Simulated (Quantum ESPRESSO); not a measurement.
Here is a Quantum ESPRESSO 7.5 calculation.

Contents of pw.in:

```
&CONTROL
  calculation = 'scf'
  prefix = 'pwscf'
  outdir = './tmp'
  pseudo_dir = './pseudo'
  tprnfor = .true.
  tstress = .true.
  disk_io = 'low'
/
&SYSTEM
  ibrav = 0
  celldm(1) = 8
  nat = 4
  ntyp = 2
  ecutwfc = 45
  ecutrho = 360
  nbnd = 14
  occupations = 'smearing'
  smearing = 'fd'
  degauss = 0.00367493
/
&ELECTRONS
  conv_thr = 8d-10
  electron_maxstep = 120
  mixing_beta = 0.5
/
ATOMIC_SPECIES
As    74.9216 as_pbesol_v1.uspp.F.UPF
Al    26.9815 al_pbesol_v1.uspp.F.UPF
CELL_PARAMETERS alat
  0.9454285751389   0.0000000000000   0.0000000000000
 -0.4727142875694   0.8187651635369   0.0000000000000
  0.0000000000000   0.0000000000000   1.5537812438993
ATOMIC_POSITIONS crystal
As     0.6666666667    0.3333333333    0.8753170000
As     0.3333333333    0.6666666667    0.3753170000
Al     0.6666666667    0.3333333333    0.5006830000
Al     0.3333333333    0.6666666667    0.0006830000
K_POINTS automatic
8 8 4 0 0 0
```

bands.in

```
&CONTROL
  calculation = 'bands'
  prefix = 'pwscf'
  outdir = './tmp'
  pseudo_dir = './pseudo'
  disk_io = 'low'
  verbosity = 'high'
/
&SYSTEM
  ibrav = 0
  celldm(1) = 8
  nat = 4
  ntyp = 2
  ecutwfc = 45
  ecutrho = 360
  nbnd = 14
  occupations = 'smearing'
  smearing = 'fd'
  degauss = 0.00367493
/
&ELECTRONS
  conv_thr = 1d-08
  electron_maxstep = 120
  mixing_beta = 0.5
  diago_full_acc = .true.
  startingwfc = 'random'
/
ATOMIC_SPECIES
As    74.9216 as_pbesol_v1.uspp.F.UPF
Al    26.9815 al_pbesol_v1.uspp.F.UPF
CELL_PARAMETERS alat
  0.9454285751389   0.0000000000000   0.0000000000000
 -0.4727142875694   0.8187651635369   0.0000000000000
  0.0000000000000   0.0000000000000   1.5537812438993
ATOMIC_POSITIONS crystal
As     0.6666666667    0.3333333333    0.8753170000
As     0.3333333333    0.6666666667    0.3753170000
Al     0.6666666667    0.3333333333    0.5006830000
Al     0.3333333333    0.6666666667    0.0006830000
K_POINTS crystal
60
 0.0000000000  0.0000000000  0.0000000000 1
 0.0625000000  0.0000000000  0.0000000000 1
 0.1250000000  0.0000000000  0.0000000000 1
 0.1875000000  0.0000000000  0.0000000000 1
 0.2500000000  0.0000000000  0.0000000000 1
 0.3125000000  0.0000000000  0.0000000000 1
 0.3750000000  0.0000000000  0.0000000000 1
 0.4375000000  0.0000000000  0.0000000000 1
 0.5000000000  0.0000000000  0.0000000000 1
 0.4583333333  0.0833333333  0.0000000000 1
 0.4166666667  0.1666666667  0.0000000000 1
 0.3750000000  0.2500000000  0.0000000000 1
 0.3333333333  0.3333333333  0.0000000000 1
 0.2962962963  0.2962962963  0.0000000000 1
 0.2592592593  0.2592592593  0.0000000000 1
 0.2222222222  0.2222222222  0.0000000000 1
 0.1851851852  0.1851851852  0.0000000000 1
 0.1481481481  0.1481481481  0.0000000000 1
 0.1111111111  0.1111111111  0.0000000000 1
 0.0740740741  0.0740740741  0.0000000000 1
 0.0370370370  0.0370370370  0.0000000000 1
 0.0000000000  0.0000000000  0.0000000000 1
 0.0000000000  0.0000000000  0.1250000000 1
 0.0000000000  0.0000000000  0.2500000000 1
 0.0000000000  0.0000000000  0.3750000000 1
 0.0000000000  0.0000000000  0.5000000000 1
 0.0625000000  0.0000000000  0.5000000000 1
 0.1250000000  0.0000000000  0.5000000000 1
 0.1875000000  0.0000000000  0.5000000000 1
 0.2500000000  0.0000000000  0.5000000000 1
 0.3125000000  0.0000000000  0.5000000000 1
 0.3750000000  0.0000000000  0.5000000000 1
 0.4375000000  0.0000000000  0.5000000000 1
 0.5000000000  0.0000000000  0.5000000000 1
 0.4666666667  0.0666666667  0.5000000000 1
 0.4333333333  0.1333333333  0.5000000000 1
 0.4000000000  0.2000000000  0.5000000000 1
 0.3666666667  0.2666666667  0.5000000000 1
 0.3333333333  0.3333333333  0.5000000000 1
 0.3030303030  0.3030303030  0.5000000000 1
 0.2727272727  0.2727272727  0.5000000000 1
 0.2424242424  0.2424242424  0.5000000000 1
 0.2121212121  0.2121212121  0.5000000000 1
 0.1818181818  0.1818181818  0.5000000000 1
 0.1515151515  0.1515151515  0.5000000000 1
 0.1212121212  0.1212121212  0.5000000000 1
 0.0909090909  0.0909090909  0.5000000000 1
 0.0606060606  0.0606060606  0.5000000000 1
 0.0303030303  0.0303030303  0.5000000000 1
 0.0000000000  0.0000000000  0.5000000000 1
 0.5000000000  0.0000000000  0.5000000000 1
 0.5000000000  0.0000000000  0.3750000000 1
 0.5000000000  0.0000000000  0.2500000000 1
 0.5000000000  0.0000000000  0.1250000000 1
 0.5000000000  0.0000000000  0.0000000000 1
 0.3333333333  0.3333333333  0.0000000000 1
 0.3333333333  0.3333333333  0.1250000000 1
 0.3333333333  0.3333333333  0.2500000000 1
 0.3333333333  0.3333333333  0.3750000000 1
 0.3333333333  0.3333333333  0.5000000000 1
```

Potentials or basis: GBRV 1.5 PBEsol.

Run with:

```console
$ OMP_NUM_THREADS=1 mpirun -n 2 pw.x -nk 2 -in pw.in > pw.out
$ OMP_NUM_THREADS=1 mpirun -n 2 pw.x -nk 2 -in bands.in > bands.out
```

(1) Estimate the band gap along the path.

(2) Estimate the band gap on the k mesh.

(3) Estimate the largest force.

(4) Predict the pressure.

Answers

(1) 1.60 eV, indirect (least direct gap 1.69 eV).

(2) 1.64 eV, indirect (least direct gap 1.69 eV).

(3) 0.008 eV/Å.

(4) 0.3 GPa.

Caveat: some levels on the path didn't converge.

The PBEsol band structure behind this (4 atoms in its input) took 47 s on 2 MPI ranks of AMD EPYC 7R43 (Zen 3). The host was shared with other jobs.
